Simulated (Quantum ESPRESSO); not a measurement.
# ZrPbO3 (Amm2) in Quantum ESPRESSO: further runs

The runs below take ZrPbO3 through single point, equation of state, with LDA.

All numbers are computed with Quantum ESPRESSO 7.5; they aren't measurements. Logs are shortened: lines on timing, memory, paths and dates and some standing lists are left out, and cuts for length are marked.

### 1 The crystal as given

Symmetry: Amm2, No. 38, orthorhombic system. Conventional cell: a = 4.134 Å, b = 5.890 Å, c = 5.897 Å, α = 90.00°, β = 90.00°, γ = 90.00°. Pb (site symmetry mm2) is surrounded by 12 O at 2.83 to 3.07 Å. Zr (site symmetry mm2) has 6 O at 2.06 to 2.11 Å as nearest neighbours. O (site symmetry mm2) is surrounded by 2 Zr at 2.07 Å. O (site symmetry m) is surrounded by 2 Zr at 2.06 to 2.11 Å.

### 2 Single point, LDA, 13.50 Å³/atom

The input, pw.in:

```
&CONTROL
  calculation = 'scf'
  prefix = 'pwscf'
  outdir = './tmp'
  pseudo_dir = './pseudo'
  tstress = .true.
  disk_io = 'nowf'
/
&SYSTEM
  ibrav = 0
  nat = 5
  ntyp = 3
  ecutwfc = 45
  ecutrho = 360
  nbnd = 31
  occupations = 'smearing'
  smearing = 'fd'
  degauss = 0.00367493
/
&ELECTRONS
  conv_thr = 1d-09
  electron_maxstep = 120
  mixing_beta = 0.5
/
ATOMIC_SPECIES
Pb   207.2000 pb_lda_v1.uspp.F.UPF
Zr    91.2240 zr_lda_v1.uspp.F.UPF
O     15.9990 o_lda_v1.2.uspp.F.UPF
CELL_PARAMETERS angstrom
   4.0496089734    0.0000000000    0.0000000000
   0.0000000000    2.8848810902    2.8883096415
   0.0000000000   -2.8848810902    2.8883096415
ATOMIC_POSITIONS crystal
Pb     0.0000000000    0.0000000000    0.0000000000
Zr     0.5000000000    0.5310000000    0.5310000000
O      0.0000000000    0.5200000000    0.5200000000
O      0.5000000000    0.0380000000    0.5180000000
O      0.5000000000    0.5180000000    0.0380000000
K_POINTS automatic
7 7 7 0 0 0
```

Potentials or basis: GBRV 1.5 LDA.

The run is started by

```console
$ OMP_NUM_THREADS=1 mpirun -n 2 pw.x -nk 2 -in pw.in > pw.out
```

pw.out:

```text
This program is part of the open-source Quantum ESPRESSO suite
     for quantum simulation of materials; please cite
[... 6 lines left out ...]
     using ibrav=0 with symmetry is DISCOURAGED, use correct ibrav instead

     K-points division:     npool     =       2
     Subspace diagonalization in iterative solution of the eigenvalue problem:
     a serial algorithm will be used

     G-vector sticks info
     --------------------
     sticks:   dense  smooth     PW     G-vecs:    dense   smooth      PW
     Sum        1693     849    245                52499    18637    2961

     Using Slab Decomposition

     bravais-lattice index     =            0
     lattice parameter (alat)  =       7.6527  a.u.
     unit-cell volume          =     455.4192 (a.u.)^3
     number of atoms/cell      =            5
     number of atomic types    =            3
     number of electrons       =        44.00
     number of Kohn-Sham states=           31
     kinetic-energy cutoff     =      45.0000  Ry
     charge density cutoff     =     360.0000  Ry
     scf convergence threshold =      1.0E-09
     mixing beta               =       0.5000
     number of iterations used =            8  plain     mixing
     Exchange-correlation= SLA  PZ   NOGX NOGC
                           (   1   1   0   0   0   0   0)

     celldm(1)=   7.652652  celldm(2)=   0.000000  celldm(3)=   0.000000
     celldm(4)=   0.000000  celldm(5)=   0.000000  celldm(6)=   0.000000

     crystal axes: (cart. coord. in units of alat)
               a(1) = (   1.000000   0.000000   0.000000 )
               a(2) = (   0.000000   0.712385   0.713232 )
               a(3) = (   0.000000  -0.712385   0.713232 )

     reciprocal axes: (cart. coord. in units 2 pi/alat)
               b(1) = (  1.000000  0.000000 -0.000000 )
               b(2) = ( -0.000000  0.701868  0.701034 )
               b(3) = (  0.000000 -0.701868  0.701034 )

     PseudoPot. # 1 for Pb read from file:
     pb_lda_v1.uspp.F.UPF
     Pseudo is Ultrasoft + core correction, Zval = 14.0
     Generated by new atomic code, or converted to UPF format
     Using radial grid of  899 points,  6 beta functions with:
                l(1) =   0
                l(2) =   0
                l(3) =   1
                l(4) =   1
                l(5) =   2
                l(6) =   2
     Q(r) pseudized with  6 coefficients,  rinner =    1.000   1.000   1.000
                                                       1.000   1.000

     PseudoPot. # 2 for Zr read from file:
     zr_lda_v1.uspp.F.UPF
     Pseudo is Ultrasoft + core correction, Zval = 12.0
     Generated by new atomic code, or converted to UPF format
     Using radial grid of  887 points,  6 beta functions with:
                l(1) =   0
                l(2) =   0
                l(3) =   1
                l(4) =   1
                l(5) =   2
                l(6) =   2
     Q(r) pseudized with  6 coefficients,  rinner =    1.200   1.200   1.200
                                                       1.200   1.200

     PseudoPot. # 3 for O  read from file:
     o_lda_v1.2.uspp.F.UPF
     Pseudo is Ultrasoft + core correction, Zval =  6.0
     Generated by new atomic code, or converted to UPF format
     Using radial grid of  737 points,  5 beta functions with:
                l(1) =   0
                l(2) =   0
                l(3) =   1
                l(4) =   1
                l(5) =   2
     Q(r) pseudized with  8 coefficients,  rinner =    0.900   0.900   0.900
                                                       0.900   0.900

     atomic species   valence    mass     pseudopotential
     Pb               14.00   207.20000     Pb( 1.00)
     Zr               12.00    91.22400     Zr( 1.00)
     O                 6.00    15.99900     O ( 1.00)

      4 Sym. Ops. (no inversion) found

   Cartesian axes

     site n.     atom                  positions (alat units)
         1        Pb     tau(   1) = (   0.0000000   0.0000000   0.0000000  )
         2        Zr     tau(   2) = (   0.5000000  -0.0000000   0.7574521  )
         3        O      tau(   3) = (   0.0000000  -0.0000000   0.7417610  )
         4        O      tau(   4) = (   0.5000000  -0.3419448   0.3965568  )
         5        O      tau(   5) = (   0.5000000   0.3419448   0.3965568  )

     number of k points=    64  Fermi-Dirac smearing, width (Ry)=  0.0037
                       cart. coord. in units 2pi/alat
        k(    1) = (   0.0000000   0.0000000   0.0000000), wk =   0.0058309
        k(    2) = (   0.0000000  -0.1002668   0.1001478), wk =   0.0233236
        k(    3) = (   0.0000000  -0.2005336   0.2002955), wk =   0.0233236
        k(    4) = (   0.0000000  -0.3008004   0.3004433), wk =   0.0233236
        k(    5) = (   0.0000000  -0.0000000   0.2002955), wk =   0.0116618
        k(    6) = (   0.0000000  -0.1002668   0.3004433), wk =   0.0233236
[... 56 lines left out ...]
        k(   63) = (   0.4285714  -0.0000000   0.6008866), wk =   0.0233236
        k(   64) = (   0.4285714   0.6016008  -0.0000000), wk =   0.0233236

     Dense  grid:    52499 G-vectors     FFT dimensions: (  48,  48,  48)

     Smooth grid:    18637 G-vectors     FFT dimensions: (  36,  36,  36)

     Check: negative core charge=   -0.000003

     Initial potential from superposition of free atoms

     starting charge      43.9964, renormalised to      44.0000

     negative rho (up, down):  7.604E-02 0.000E+00
     Starting wfcs are   34 randomized atomic wfcs

     Self-consistent Calculation

     iteration #  1     ecut=    45.00 Ry     beta= 0.50
     Davidson diagonalization with overlap
     ethr =  1.00E-02,  avg # of iterations =  4.0

     negative rho (up, down):  7.623E-02 0.000E+00

     total energy              =    -359.98707770 Ry
     estimated scf accuracy    <       1.80387832 Ry

     iteration #  2     ecut=    45.00 Ry     beta= 0.50
     Davidson diagonalization with overlap
     ethr =  4.10E-03,  avg # of iterations =  2.3

     negative rho (up, down):  7.736E-02 0.000E+00

     total energy              =    -360.45964734 Ry
     estimated scf accuracy    <       1.03252773 Ry

     iteration #  3     ecut=    45.00 Ry     beta= 0.50
     Davidson diagonalization with overlap
     ethr =  2.35E-03,  avg # of iterations =  2.3

     negative rho (up, down):  7.813E-02 0.000E+00

     total energy              =    -360.65220123 Ry
     estimated scf accuracy    <       0.01842766 Ry

     iteration #  4     ecut=    45.00 Ry     beta= 0.50
     Davidson diagonalization with overlap
     ethr =  4.19E-05,  avg # of iterations =  7.3
[... 6 lines left out ...]
     iteration #  5     ecut=    45.00 Ry     beta= 0.50
     Davidson diagonalization with overlap
     ethr =  2.74E-06,  avg # of iterations =  9.4

     negative rho (up, down):  7.873E-02 0.000E+00

     total energy              =    -360.65399178 Ry
     estimated scf accuracy    <       0.00042052 Ry

     iteration #  6     ecut=    45.00 Ry     beta= 0.50
     Davidson diagonalization with overlap
     ethr =  9.56E-07,  avg # of iterations =  2.0

     negative rho (up, down):  7.893E-02 0.000E+00

     total energy              =    -360.65406715 Ry
     estimated scf accuracy    <       0.00002075 Ry

     iteration #  7     ecut=    45.00 Ry     beta= 0.50
     Davidson diagonalization with overlap
     c_bands:  1 eigenvalues not converged
     c_bands:  1 eigenvalues not converged
     ethr =  4.72E-08,  avg # of iterations = 11.0

     negative rho (up, down):  7.898E-02 0.000E+00

     total energy              =    -360.65408551 Ry
     estimated scf accuracy    <       0.00000328 Ry

     iteration #  8     ecut=    45.00 Ry     beta= 0.50
     Davidson diagonalization with overlap
     ethr =  7.46E-09,  avg # of iterations =  3.8

     negative rho (up, down):  7.900E-02 0.000E+00

     total energy              =    -360.65408619 Ry
     estimated scf accuracy    <       0.00000006 Ry

     iteration #  9     ecut=    45.00 Ry     beta= 0.50
     Davidson diagonalization with overlap
     ethr =  1.44E-10,  avg # of iterations =  3.9

     negative rho (up, down):  7.900E-02 0.000E+00

     total energy              =    -360.65408622 Ry
     estimated scf accuracy    <          5.8E-09 Ry

     iteration # 10     ecut=    45.00 Ry     beta= 0.50
     Davidson diagonalization with overlap
     ethr =  1.31E-11,  avg # of iterations =  2.8

     negative rho (up, down):  7.901E-02 0.000E+00

     total energy              =    -360.65408622 Ry
     estimated scf accuracy    <          1.6E-09 Ry

     iteration # 11     ecut=    45.00 Ry     beta= 0.50
     Davidson diagonalization with overlap
     ethr =  3.63E-12,  avg # of iterations =  2.1

     negative rho (up, down):  7.901E-02 0.000E+00

     End of self-consistent calculation

          k = 0.0000 0.0000 0.0000 (  2325 PWs)   bands (ev):

   -36.0933 -14.4670 -14.4547 -14.4415  -6.4012  -5.9568  -5.9180  -5.1473
    -5.1458  -5.1425  -4.9608  -4.9455   4.1521   7.6260   7.6311   7.6696
     9.1328   9.1570   9.1825   9.9510   9.9766   9.9929  14.0199  14.0225
    14.0923  16.9985  17.1410  17.2137  18.4695  18.5846  18.9412

          k = 0.0000-0.1003 0.1001 (  2329 PWs)   bands (ev):

   -36.0924 -14.5197 -14.4653 -14.4457  -6.3059  -5.9157  -5.7855  -5.1509
    -5.1505  -5.1434  -4.9909  -4.9128   3.9192   7.5790   7.6760   7.8999
     8.9862   9.0423   9.1074   9.4218   9.9339   9.9638  14.0649  14.4158
    14.4831  16.0266  16.9754  17.0928  18.6025  18.9434  19.2526

          k = 0.0000-0.2005 0.2003 (  2314 PWs)   bands (ev):

   -36.0905 -14.6707 -14.4613 -14.4421  -6.1682  -5.8316  -5.4554  -5.1642
    -5.1601  -5.1430  -5.0740  -4.7412   3.4902   7.2991   7.6449   7.6457
     8.7564   8.8203   8.9979   9.4046   9.9128   9.9441  14.0997  14.2837
    15.2742  15.3012  16.8951  16.9680  18.6826  18.9462  20.5272

          k = 0.0000-0.3008 0.3004 (  2326 PWs)   bands (ev):

   -36.0890 -14.7849 -14.4582 -14.4390  -6.0874  -5.7479  -5.2868  -5.1910
    -5.1681  -5.1424  -5.1420  -4.4370   3.2080   6.4325   7.5233   7.5704
     8.6600   8.7372   8.9170   9.9143   9.9474  10.2041  13.0198  14.1318
    15.5719  15.5817  17.2099  17.2505  18.7231  18.9473  21.2646

          k = 0.0000-0.0000 0.2003 (  2325 PWs)   bands (ev):
[... 398 lines left out ...]
          k = 0.4286 0.4011 0.0000 (  2337 PWs)   bands (ev):

   -36.0829 -14.8162 -14.6573 -14.6423  -5.5564  -5.4470  -5.2971  -5.1465
    -5.1294  -4.6832  -4.6155  -4.3407   3.1806   5.9695   6.2852   6.4914
     7.4066   7.7402   8.0650   9.6773   9.6888   9.9347  14.2542  15.1093
    16.1580  16.6324  17.1986  17.4349  18.9486  21.5387  22.6752

          k = 0.4286-0.0000 0.6009 (  2327 PWs)   bands (ev):

   -36.0799 -14.8084 -14.7656 -14.7515  -5.4157  -5.4099  -5.3980  -5.1098
    -5.1086  -4.2208  -4.1884  -4.1842   3.8040   5.4702   5.4857   6.2127
     6.3172   6.3882   6.8645  10.1630  10.1755  10.1972  15.5604  16.0676
    16.1195  17.7399  17.8130  17.8183  18.9485  21.5618  21.6081

          k = 0.4286 0.6016-0.0000 (  2327 PWs)   bands (ev):

   -36.0799 -14.8084 -14.7656 -14.7516  -5.4228  -5.4011  -5.3992  -5.1098
    -5.1086  -4.2102  -4.1990  -4.1849   3.8068   5.4492   5.4940   6.2279
     6.3158   6.3898   6.8598  10.1685  10.1702  10.1932  15.5961  16.0762
    16.1113  17.7016  17.7814  17.8270  18.9485  21.5918  21.6339

     the Fermi energy is    11.6936 ev

!    total energy              =    -360.65408622 Ry
     estimated scf accuracy    <          2.7E-10 Ry
     smearing contrib. (-TS)   =      -0.00000000 Ry
     internal energy E=F+TS    =    -360.65408622 Ry

     The total energy is F=E-TS. E is the sum of the following terms:
     one-electron contribution =     -57.77865845 Ry
     hartree contribution      =      59.70159133 Ry
     xc contribution           =    -102.64486873 Ry
     ewald contribution        =    -259.93215036 Ry

     convergence has been achieved in  11 iterations

     Computing stress (Cartesian axis) and pressure

     negative rho (up, down):  7.901E-02 0.000E+00
          total   stress  (Ry/bohr**3)                   (kbar)     P=       55.98
   0.00049256  -0.00000000   0.00000000           72.46       -0.00        0.00
  -0.00000000   0.00029862   0.00000000           -0.00       43.93        0.00
   0.00000000  -0.00000000   0.00035053            0.00       -0.00       51.57

=------------------------------------------------------------------------------=
   JOB DONE.
=------------------------------------------------------------------------------=
```

Wall time 64 s (2 MPI ranks of Intel Xeon Platinum 8488C (Sapphire Rapids), shared host); peak memory 0.38 GiB.

What came out:

* Free energy: -4906.9488 eV
* Pressure: 5.6 GPa
* Band gap on the k mesh: 2.74 eV, direct

Caveat: spin-orbit coupling is left out, which as a rule narrows the gap of such compounds by several tenths of an eV; an odd mesh through Γ misses points on the zone boundary, where band edges often lie.

### 3 Single point, LDA, 13.78 Å³/atom

Changes to pw.in since step 2:

```diff
@@ -29,5 +29,5 @@
 CELL_PARAMETERS angstrom
-   4.0496089734    0.0000000000    0.0000000000
-   0.0000000000    2.8848810902    2.8883096415
-   0.0000000000   -2.8848810902    2.8883096415
+   4.0781282861    0.0000000000    0.0000000000
+   0.0000000000    2.9051978236    2.9086505205
+   0.0000000000   -2.9051978236    2.9086505205
 ATOMIC_POSITIONS crystal
```

Potentials or basis: GBRV 1.5 LDA.

The run is started by

```console
$ OMP_NUM_THREADS=1 mpirun -n 2 pw.x -nk 2 -in pw.in > pw.out
```

Wall time 70 s (2 MPI ranks of Intel Xeon Platinum 8488C (Sapphire Rapids), shared host); peak memory 0.38 GiB.

Results (log left out):

```
Free energy            : -4906.9817 eV
Pressure               : 1.5 GPa
Band gap on the k mesh : 2.71 eV, indirect (least direct gap 2.72 eV)
```

Caveat: spin-orbit coupling is left out, which as a rule narrows the gap of such compounds by several tenths of an eV; an odd mesh through Γ misses points on the zone boundary, where band edges often lie.

### 4 Single point, LDA, 14.07 Å³/atom

Changes to pw.in since step 3:

```diff
@@ -29,5 +29,5 @@
 CELL_PARAMETERS angstrom
-   4.0781282861    0.0000000000    0.0000000000
-   0.0000000000    2.9051978236    2.9086505205
-   0.0000000000   -2.9051978236    2.9086505205
+   4.1062541976    0.0000000000    0.0000000000
+   0.0000000000    2.9252343038    2.9287108131
+   0.0000000000   -2.9252343038    2.9287108131
 ATOMIC_POSITIONS crystal
```

The run is started by

```console
$ OMP_NUM_THREADS=1 mpirun -n 2 pw.x -nk 2 -in pw.in > pw.out
```

Wall time 72 s (2 MPI ranks of Intel Xeon Platinum 8488C (Sapphire Rapids), shared host); peak memory 0.38 GiB.

The run converged. Its results:

| Quantity | Value |
| --- | --- |
| Free energy | -4906.9796 eV |
| Pressure | -2.2 GPa |
| Band gap on the k mesh | 2.63 eV, indirect (least direct gap 2.70 eV) |

Caveat: spin-orbit coupling is left out, which as a rule narrows the gap of such compounds by several tenths of an eV; an odd mesh through Γ misses points on the zone boundary, where band edges often lie.

### 5 Single point, LDA, 14.36 Å³/atom

Changes to pw.in since step 4:

```diff
@@ -29,5 +29,5 @@
 CELL_PARAMETERS angstrom
-   4.1062541976    0.0000000000    0.0000000000
-   0.0000000000    2.9252343038    2.9287108131
-   0.0000000000   -2.9252343038    2.9287108131
+   4.1340000000    0.0000000000    0.0000000000
+   0.0000000000    2.9450000000    2.9485000000
+   0.0000000000   -2.9450000000    2.9485000000
 ATOMIC_POSITIONS crystal
```

The run is started by

```console
$ OMP_NUM_THREADS=1 mpirun -n 2 pw.x -nk 2 -in pw.in > pw.out
```

It took 71 s on 2 MPI ranks of Intel Xeon Platinum 8488C (Sapphire Rapids), shared host; peak memory 0.4 GiB.

The run converged. Its results:

```yaml
Free_energy: -4906.9461 eV
Pressure: -5.5 GPa
Band_gap_on_the_k_mesh: 2.56 eV, indirect (least direct gap 2.67 eV)
```

Caveat: spin-orbit coupling is left out, which as a rule narrows the gap of such compounds by several tenths of an eV; an odd mesh through Γ misses points on the zone boundary, where band edges often lie.

### 6 Single point, LDA, 14.65 Å³/atom

Changes to pw.in since step 5:

```diff
@@ -29,5 +29,5 @@
 CELL_PARAMETERS angstrom
-   4.1340000000    0.0000000000    0.0000000000
-   0.0000000000    2.9450000000    2.9485000000
-   0.0000000000   -2.9450000000    2.9485000000
+   4.1613782813    0.0000000000    0.0000000000
+   0.0000000000    2.9645038797    2.9680270591
+   0.0000000000   -2.9645038797    2.9680270591
 ATOMIC_POSITIONS crystal
```

Potentials or basis: GBRV 1.5 LDA.

The run is started by

```console
$ OMP_NUM_THREADS=1 mpirun -n 2 pw.x -nk 2 -in pw.in > pw.out
```

Wall time 70 s (2 MPI ranks of Intel Xeon Platinum 8488C (Sapphire Rapids), shared host); peak memory 0.38 GiB.

The run converged. Its results:

- Free energy: -4906.8847 eV
- Pressure: -8.5 GPa
- Band gap on the k mesh: 2.49 eV, indirect (least direct gap 2.65 eV)

Caveat: spin-orbit coupling is left out, which as a rule narrows the gap of such compounds by several tenths of an eV; an odd mesh through Γ misses points on the zone boundary, where band edges often lie.

### 7 Single point, LDA, 14.93 Å³/atom

Changes to pw.in since step 6:

```diff
@@ -29,5 +29,5 @@
 CELL_PARAMETERS angstrom
-   4.1613782813    0.0000000000    0.0000000000
-   0.0000000000    2.9645038797    2.9680270591
-   0.0000000000   -2.9645038797    2.9680270591
+   4.1884009754    0.0000000000    0.0000000000
+   0.0000000000    2.9837544443    2.9873005022
+   0.0000000000   -2.9837544443    2.9873005022
 ATOMIC_POSITIONS crystal
```

The run is started by

```console
$ OMP_NUM_THREADS=1 mpirun -n 2 pw.x -nk 2 -in pw.in > pw.out
```

Run time: 66 s. Hardware: 2 MPI ranks of Intel Xeon Platinum 8488C (Sapphire Rapids), shared host; peak memory 0.4 GiB.

The run converged. Its results:

| Property | Result |
| --- | --- |
| Free energy | -4906.7981 eV |
| Pressure | -11.1 GPa |
| Band gap on the k mesh | 2.43 eV, indirect (least direct gap 2.62 eV) |

Caveat: spin-orbit coupling is left out, which as a rule narrows the gap of such compounds by several tenths of an eV; an odd mesh through Γ misses points on the zone boundary, where band edges often lie.

### 8 Single point, LDA, 15.22 Å³/atom

Changes to pw.in since step 7:

```diff
@@ -29,5 +29,5 @@
 CELL_PARAMETERS angstrom
-   4.1884009754    0.0000000000    0.0000000000
-   0.0000000000    2.9837544443    2.9873005022
-   0.0000000000   -2.9837544443    2.9873005022
+   4.2150794079    0.0000000000    0.0000000000
+   0.0000000000    3.0027597620    3.0063284069
+   0.0000000000   -3.0027597620    3.0063284069
 ATOMIC_POSITIONS crystal
```

The run is started by

```console
$ OMP_NUM_THREADS=1 mpirun -n 2 pw.x -nk 2 -in pw.in > pw.out
```

Run time: 65 s. Hardware: 2 MPI ranks of Intel Xeon Platinum 8488C (Sapphire Rapids), shared host; peak memory 0.42 GiB.

It converged, with:

```
Free energy            : -4906.6890 eV
Pressure               : -13.5 GPa
Band gap on the k mesh : 2.37 eV, indirect (least direct gap 2.60 eV)
```

Caveat: spin-orbit coupling is left out, which as a rule narrows the gap of such compounds by several tenths of an eV; an odd mesh through Γ misses points on the zone boundary, where band edges often lie.

### 9 Equation of state, LDA

Potentials or basis: GBRV 1.5 LDA.

This step only gathers the single runs of the series.

Results:

```
Equilibrium volume                        : 13.91 Å³/atom
Bulk modulus at fixed shape and positions : 180 GPa
Pressure derivative of the bulk modulus   : 4.4
```

Energy against volume, from the lowest point:
```csv
volume (Å³/atom),energy (meV/atom)
13.497,6.58
13.784,0.00
14.072,0.42
14.359,7.12
14.646,19.41
14.933,36.72
15.220,58.53
```

Caveat: the cell was scaled at fixed shape and fractional positions, which overstates the stiffness of a crystal with free parameters, most of all of layers and chains.
